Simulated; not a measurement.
Clean, relaxed (100) surface of TaN, space group P6/mmm (No. 191) (top face towards +c; atoms held fixed, by place in the list: 1, 2, 3):

```yaml
crystal:
  lattice:
    - [2.90359, 0.00000, 0.00000]
    - [0.00000, 5.20509, 0.00000]
    - [0.00000, 0.00000, 21.50774]
  atoms:
    - { symbol: Ta, position: [0.00000, 0.50000, 0.39521] }
    - { symbol: N, position: [0.00000, 0.00000, 0.39521] }
    - { symbol: Ta, position: [0.50000, 0.00000, 0.46507] }
    - { symbol: N, position: [0.00000, 0.25214, 0.50380] }
    - { symbol: N, position: [0.00000, 0.74786, 0.50380] }
    - { symbol: Ta, position: [0.50000, 0.50000, 0.55486] }
    - { symbol: Ta, position: [0.00000, 0.00000, 0.58294] }
    - { symbol: N, position: [0.00000, 0.50000, 0.61509] }
```

All numbers below come from DFT PBEsol, scalar-relativistic, plane waves, PAW. Plane waves to 420 eV, a k mesh through Γ of 10×6×1 on the computed 8-atom cell and Gaussian smearing (0.10 eV); no spin polarisation. The cell repeats along c with a dipole correction in the vacuum.

O (atom) is adsorbed on the top face, one adsorbate per 15.1 Å², and relaxed from 3 starting sites (fractions of a and b). The adsorption energy is E(slab + adsorbate) − E(slab) − E(free adsorbate, spin-polarised where open-shell). Heights count from the highest slab atom after relaxation. Δφ is the top face's. Δp counts per cell along +c. Bonded neighbours lie within 1.25 times the sum of covalent radii (1.35 for H) and, on that scale, within 12 % of the closest. With the adsorbate the cell is lengthened along c to keep the vacuum.

```
                        start ends at E_ads (eV) height (Å) shortest contact  Δφ (eV)  Δp (e·Å)
      top (N) at (0.00, 0.50) (0.00, 0.50), 1 bonded neighbour (N)       -3.96        1.25        O–N 1.25 Å    +1.15    -0.098
hollow (Ta-N) at (0.50, 0.75) (0.50, 0.96), 2 bonded neighbours (Ta), largest slab move 0.7 Å      -10.62        1.15       O–Ta 1.89 Å    +0.37    -0.085
bridge (N-Ta) at (0.00, 0.75) (0.00, 0.65), 1 bonded neighbour (Ta), largest slab move 0.6 Å       -6.17        1.24        O–N 1.43 Å    +0.08    -0.048
```

Among the sites tried, the lowest end comes from the hollow (Ta-N) at (0.50, 0.75) start; other sites may lie lower.

Each end is the local minimum or symmetric point that its start leads to. The slab is only 4.5 Å thick, so the energies aren't converged with thickness.

For at least one of the starts the bottom face's work function also shifts by over 0.1 eV: the slab is too thin to screen the adsorbate, so the work functions aren't converged with thickness.

The adsorbed runs have no spin polarisation, so weakly bound open-shell ends lie too high.

The reference crystal is a form of TaN, which isn't its usual structure.

Wall time of the runs, where recorded: PBEsol single point, 2.3 min on 4 threads; PBEsol relaxation (4 runs, 8 to 9 atoms), 1.8 to 5.4 min each on 2 threads; PBEsol cell relaxation (6 atoms), 5.1 min on one thread. They ran on various AMD EPYC and Intel Xeon processors (where recorded). Launch command of the longest: `dft run input.yaml --threads 2 --pin off --max-ram 5120MiB --backend cpu --events-out ev --progress --plain --runs-dir out`. Each time covers all that its run computed. Some hosts were shared, so the times are rough. The program was a development build.
